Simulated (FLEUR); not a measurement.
Hf: equation of state with AM05

The system is Hf.

```
Hf
1.0
    -1.80500    1.80500    1.80500
     1.80500   -1.80500    1.80500
     1.80500    1.80500   -1.80500
Hf
1
Cartesian
  0.0000 0.0000 0.0000
```

This isn't the form of Hf at room conditions, which is hcp.

- Program: FLEUR MaX-R8.1 (later development tree)
- Task: equation of state
- Functional: AM05
- Potentials or basis: all-electron
- Basis: FLAPW
- Kmax: 4.1 1/bohr
- k mesh: 10 × 10 × 10
- Occupations: fermi-dirac, width 0.05 eV
- Spin: no spin polarisation
- Gmax: 12.7 1/bohr
- Muffin-tin radii: Hf 2.66 bohr
- lmax: Hf 11
- Local orbitals a species: Hf 4

```yaml
Equilibrium_volume: "21.34 Å³/atom (rough: see the caveat)"
Bulk_modulus: 105 GPa (rough)
```

Energy against volume, from the lowest point:
```tsv
volume (Å³/atom)	energy (meV/atom)
22.112	0.00
22.582	13.16
23.523	54.90
24.464	114.40
24.934	149.77
```

Caveat: the minimum lies near or beyond the end of the volumes run. Spin-orbit coupling is left out, which matters for the levels of Hf.
